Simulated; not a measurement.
TiTeS under changes of volume

One of the cells (24.461 Å³/atom); the others are scaled copies at fixed shape and fractional positions:

```
Te Ti S
1.0
     3.60350    0.00000    0.00000
    -1.80175    3.12072    0.00000
     0.00000    0.00000    6.52559
Te Ti S
1 1 1
Cartesian
  0.0000 0.0000 4.8747
  0.0000 2.0805 0.2171
  1.8018 1.0402 1.4338
```

The cell comes from a database or a generator and needn't be the stable form of this composition.

- Program: an electronic-structure code
- Functional: PBEsol
- Potentials or basis: all-electron LAPW, scalar-relativistic
- Cutoff: 251 eV (chosen from the basis error)
- Basis error allowed: 0.001 eV/atom
- k mesh: 9 × 9 × 4
- Occupations: fermi-dirac, width 0.05 eV
- Spin: no spin polarisation

| volume (Å³/atom) | energy over the lowest point (meV/atom) | pressure (GPa) | largest force (eV/Å) |
| --- | --- | --- | --- |
| 22.994 | 3.61 | 2.1 | 0.591 |
| 23.483 | 0.00 | 0.3 | 0.361 |
| 23.972 | 1.49 | -1.3 | 0.147 |
| 24.461 | 7.54 | -2.7 | 0.191 |
| 24.950 | 17.73 | -4.0 | 0.374 |
| 25.440 | ? | ? | ? |
| 25.929 | 48.82 | -6.1 | 0.703 |

Task: What does the run at 25.440 Å³/atom give?

Result: Energy over the lowest point 31.61 meV/atom; pressure -5.1 GPa; largest force 0.545 eV/Å.

Worked out: A Birch-Murnaghan fit of order 3 (a polynomial in V^(-2/3)) to the other rows has its minimum at 23.58 Å³/atom with B0 = V·E''(V) = 79 GPa and B' = 4.2 at fixed shape and positions, which overstates the stiffness. It gives 31.63 meV/atom at 25.440 Å³/atom, against the run's 31.61, and -dE/dV = -5.1 GPa, against -5.1.

Energies are extrapolated to zero smearing.

Caveats: this functional lacks dispersion, which binds the layers, so the pressure and a relaxed spacing across them are unreliable.

Run times: 7 timed runs behind this (PBEsol single point; inputs of 3 atoms) took 31 to 34 s of wall time each (median 32 s), on 2 threads of Arm Neoverse N1. Launch command: `dft run input.yaml --threads 2 --pin off --max-ram 8192MiB --backend cpu --events-out ev --progress --plain --runs-dir out`. The hosts were shared, so the times are rough. The program was a development build.
